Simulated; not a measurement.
# AlP with Si replacing P — gradients around a point defect

Defect: Si replacing P, cell charge -1, 54 atoms; a supercell of AlP (zinc blende type, F-43m) built from a COD entry (the entry's cell lengths or inner coordinates differ somewhat from later room-temperature determinations), with all atoms left at the host's positions.

```cif
data_Al27SiP26
_symmetry_space_group_name_H-M 'F-43m'
_symmetry_Int_Tables_number 216
_cell_length_a 16.3530
_cell_length_b 16.3530
_cell_length_c 16.3530
_cell_angle_alpha 90.000
_cell_angle_beta 90.000
_cell_angle_gamma 90.000
loop_
_atom_site_label
_atom_site_type_symbol
_atom_site_symmetry_multiplicity
_atom_site_Wyckoff_symbol
_atom_site_fract_x
_atom_site_fract_y
_atom_site_fract_z
Al1 Al 16 e 0.4167 0.0833 0.4167
Al3 Al 24 g 0.7500 0.0833 0.7500
Al5 Al 48 h 0.7500 0.9167 0.5833
Al14 Al 4 d 0.7500 0.7500 0.7500
Al18 Al 16 e 0.0833 0.5833 0.9167
Si Si 4 a 0.5000 0.0000 0.5000
P29 P 48 h 0.6667 0.0000 0.6667
P32 P 16 e 0.8333 0.8333 0.6667
P36 P 16 e 0.1667 0.6667 0.8333
P42 P 24 f 0.0000 0.6667 0.0000
```

One atom of each set is listed; the run and its k-mesh use a cell of 54 atoms with edges of 11.56, 11.56, 11.56 Å.

All values are calculated (DFT, PBE, plane waves and PAW, scalar-relativistic, 420 eV cutoff, Γ-centred 2×2×2 k-points, Fermi–Dirac smearing 0.01 eV, cell charge -1), not measured.

Conventions: |V_zz| ≥ |V_yy| ≥ |V_xx|, η = (V_xx − V_yy)/V_zz, C_Q = eQV_zz/h.

Moments used: Q(27Al) = 146.6 mb. A dash for C_Q marks nuclei without such a moment.

(1) List the sites by distance from the defect with their parameters.

Answers

(1) The run is not spin-polarised.

| site | atoms alike | distance (Å) | to the next image (Å) | V_zz (10²¹ V/m²) | η | C_Q (MHz) |
| --- | --- | --- | --- | --- | --- | --- |
| Si | 1 | 0.00 | 11.56 | 0.00 | – | – |
| Al1 | 4 | 2.36 | 9.73 | -2.37 | 0.00 | -8.39 |
| P29 | 12 | 3.85 | 7.71 | -1.05 | 0.20 | – |
| Al5 | 12 | 4.52 | 8.06 | 0.14 | 0.98 | 0.489 |
| P42 | 6 | 5.45 | 8.62 | 0.11 | 0.15 | – |
| Al3 | 6 | 5.94 | 5.94 | 0.24 | 0.10 | 0.867 |
| P36 | 4 | 6.68 | 6.68 | 0.27 | 0.00 | – |
| P32 | 4 | 6.68 | 6.68 | 0.25 | 0.00 | – |
| Al18 | 4 | 7.08 | 7.08 | -0.026 | 0.00 | -0.093 |
| Al14 | 1 | 7.08 | 7.08 | 0.00 | – | 0 |

In the pure host every site is cubic and has no gradient, so all of these come from the defect and its images; values under about 0.05 can also be numerical noise.

The impurity has 4 Al at 2.36 Å.

The defect repeats with the cell of 54 atoms, so it feels its images. Al3, P36, P32, Al18 and Al14 lie about as near to a second image as to the first, so V_zz and η there (zeros too) aren't those beside a lone defect. A uniform background compensates the cell's charge. The neighbours have not yet relaxed around the defect (largest force 0.26 eV/Å), so a real crystal will differ. Where η is near 1 the sign of V_zz means little.

Time and hardware: the run behind this (54 atoms in its input) took 43 s (wall time) on one thread of Intel Xeon Platinum 8488C (Sapphire Rapids), with a peak memory of 1.7 GiB. Launch command: `dft run input.yaml --threads 1 --pin off --max-ram 3072MiB --backend cpu --events-out ev --progress --plain --runs-dir out`. The machine was shared with other jobs. The program was a development build.
